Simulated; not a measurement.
# BaPbO3: properties at the relaxed cell

The task here is to estimate one member of a computed series from the others.

Program: an electronic-structure code. Level of theory: DFT PBE, scalar-relativistic, plane waves, PAW. These are calculated values, not measurements.

## The structure to begin with

Symmetry: Imma, No. 74, orthorhombic system. The conventional cell has a = 6.118 Å, b = 8.652 Å, c = 6.199 Å, α = 90.00°, β = 90.00°, γ = 90.00°. Ba (site symmetry mm2) has 5 O at 2.68 to 2.79 Å as nearest neighbours. Pb (site symmetry 2/m) is surrounded by 6 O at 2.21 Å. O (site symmetry 2) has 2 Pb at 2.21 Å and 2 Ba at 2.79 Å as nearest neighbours. Around O (site symmetry mm2) lie 2 Pb at 2.21 Å and 1 Ba at 2.68 Å.

Coordinates:

```cif
data_structure
_symmetry_space_group_name_H-M 'P 1'
_symmetry_Int_Tables_number 1
_cell_length_a 6.1382
_cell_length_b 6.1382
_cell_length_c 6.1382
_cell_angle_alpha 120.216
_cell_angle_beta 90.380
_cell_angle_gamma 119.348
_cell_volume 164.06
loop_
_atom_site_label
_atom_site_type_symbol
_atom_site_fract_x
_atom_site_fract_y
_atom_site_fract_z
_atom_site_occupancy
Ba1 Ba 0.24209 0.99209 0.25000 1
Ba2 Ba 0.75791 0.00791 0.75000 1
Pb1 Pb 0.50000 0.50000 0.00000 1
Pb2 Pb 0.00000 0.50000 0.50000 1
O1 O 0.20612 0.50000 0.20612 1
O2 O 0.79388 0.00000 0.29388 1
O3 O 0.79388 0.50000 0.79388 1
O4 O 0.20612 0.00000 0.70612 1
O5 O 0.67460 0.42460 0.25000 1
O6 O 0.32540 0.57540 0.75000 1
```

This cell was relaxed beforehand with the same method: volume 16.41 Å³/atom, gap on the mesh 0.21 eV.

Set-up of the first run:

The input, input.yaml:

```yaml
crystal:
  lattice:
    - [-3.0590678452, 4.3259463289, 3.0992823433]
    - [3.0590678452, -4.3259463289, 3.0992823433]
    - [3.0590678452, 4.3259463289, -3.0992823433]
  atoms:
    - { symbol: Ba, position: [0.2420948033, 0.9920948033, 0.25] }
    - { symbol: Ba, position: [0.7579051967, 0.0079051967, 0.75] }
    - { symbol: Pb, position: [0.5, 0.5, 0.0] }
    - { symbol: Pb, position: [0.0, 0.5, 0.5] }
    - { symbol: O, position: [0.2061155301, 0.5, 0.2061155301] }
    - { symbol: O, position: [0.7938844699, 0.0, 0.2938844699] }
    - { symbol: O, position: [0.7938844699, 0.5, 0.7938844699] }
    - { symbol: O, position: [0.2061155301, 0.0, 0.7061155301] }
    - { symbol: O, position: [0.6746031046, 0.4246031046, 0.25] }
    - { symbol: O, position: [0.3253968954, 0.5753968954, 0.75] }
basis:
  ecutwfc: 420
kpoints:
  mp_grid: { grid: [8, 8, 8] }
hamiltonian:
  xc: pbesol
scf:
  occupations: { method: gaussian, width: 0.01 }
output:
  forces: true
  stress: true
  eigenvalues: true
relax:
  adjacent_minimum: "off"
  f_tol: 0.005
  max_steps: 50
  cell: { stress_tol: 0.05 }
```

The run is started by

```sh
$ dft run input.yaml --threads 4 --pin off --max-ram 10240MiB --backend cpu --events-out ev --progress --plain --runs-dir out
```

Among the steps run: Relaxing with PBEsol; The cell under PBE+D3(BJ); The cell under LDA; The cell under r2SCAN.

One table of the session follows, with a row left open; its other results are not shown here.

It belongs to the step «Relaxed cells side by side». 

| functional | a (Å) | b (Å) | c (Å) | volume (Å³/atom) | gap on the mesh (eV) |
| --- | --- | --- | --- | --- | --- |
| PBE | 6.138 | 6.138 | 6.138 | 16.41 | 0.21 |
| PBEsol | ? | ? | ? | ? | ? |
| PBE+D3(BJ) | 6.092 | 6.092 | 6.092 | 16.05 | 0.25 |
| LDA | 5.979 | 5.979 | 5.979 | 15.18 | 0.30 |
| r2SCAN | 6.059 | 6.059 | 6.059 | 15.79 | 0.29 |

**Question.** Estimate the row for PBEsol.

**Answer.** a (Å): 6.043; b (Å): 6.043; c (Å): 6.043; volume (Å³/atom): 15.67; gap on the mesh (eV): 0.27. In the column «a (Å)» it lies between LDA (5.979) and r2SCAN (6.059).

Wall times with 10 atoms in the input, where recorded: PBE cell relaxation, 2 min; PBEsol cell relaxation, 2 min; PBE+D3(BJ) cell relaxation, 2.1 min; LDA cell relaxation, 2.3 min; r2SCAN cell relaxation, 2.9 min. They ran on 4 threads of Arm Neoverse V2. This isn't a like-for-like benchmark. The hosts were shared with other jobs. The program was a development build.
